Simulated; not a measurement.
## Energy ranking of Ti2Ga structures

These are results of DFT PBE, scalar-relativistic, plane waves, PAW, not measurements. Settings: cutoff 420 eV, Γ-centred meshes no coarser than 0.19 Å⁻¹ for metals and 0.3 Å⁻¹ for insulators (2π included), Gaussian smearing.

All energies are static (0 K, no zero-point motion). Larger cells and other orderings weren't all tried, so the list isn't exhaustive. For metals, differences of a few meV/atom aren't resolved. No run is spin-polarised.

```tsv
#	started from	space group	atoms	V (Å³/atom)	ΔE (meV/atom)	gap on mesh (eV)
1	database cell	P6_3/mmc (No. 194)	6	16.2	0	0.00
2	cadmium chloride type, changed	R-3m (No. 166)	3	17.0	212	0.00
3	sites of a reported ThCu2 cell, changed	P6/mmm (No. 191)	3	16.1	264	0.00
4	sites of a reported ZrH2 cell, changed	Fm-3m (No. 225)	3	18.8	424	0.00
```

The lowest structure: Space group P6_3/mmc (No. 194), hexagonal, a = 4.530 Å, c = 5.470 Å. Ti on Wyckoff site d (2 atoms of the primitive cell) is coordinated by 5 Ga at 2.62–2.74 Å and 6 Ti at 2.95 Å; Ti on Wyckoff site a (2 atoms of the primitive cell) has 2 Ti at 2.74 Å, 6 Ga at 2.95 Å and 6 Ti at 2.95 Å; Ga is coordinated by 5 Ti at 2.62–2.74 Å and 6 Ti at 2.95 Å. Its energy against the elements is -0.40 eV/atom. The zero of energy is the lowest elemental structures computed at the same level; no fitted shifts are applied.

```cif
data_structure
_symmetry_space_group_name_H-M 'P6_3/mmc'
_symmetry_Int_Tables_number 194
_cell_length_a 4.5299
_cell_length_b 4.5299
_cell_length_c 5.4702
_cell_angle_alpha 90.000
_cell_angle_beta 90.000
_cell_angle_gamma 120.000
_cell_volume 97.21
loop_
_atom_site_label
_atom_site_type_symbol
_atom_site_symmetry_multiplicity
_atom_site_Wyckoff_symbol
_atom_site_fract_x
_atom_site_fract_y
_atom_site_fract_z
_atom_site_occupancy
Ti1 Ti 2 d 0.33333 0.66667 0.75000 1
Ti2 Ti 2 a 0.00000 0.00000 0.00000 1
Ga1 Ga 2 c 0.33333 0.66667 0.25000 1
```

The second: Space group R-3m (No. 166), trigonal, a = 2.959 Å, c = 20.221 Å. Around Ti lie 9 Ti at 2.80–2.96 Å and 3 Ga at 2.83 Å; Ga is coordinated by 6 Ti at 2.83 Å and 6 Ga at 2.96 Å.

Run times: 9 of the runs behind this (inputs of 2 to 6 atoms) took 5.6 s to 4.2 min of wall time each (median 50 s), on 1 to 4 threads of various AMD EPYC and Arm Neoverse processors (where recorded). Some hosts were shared with other jobs. The program was a development build.
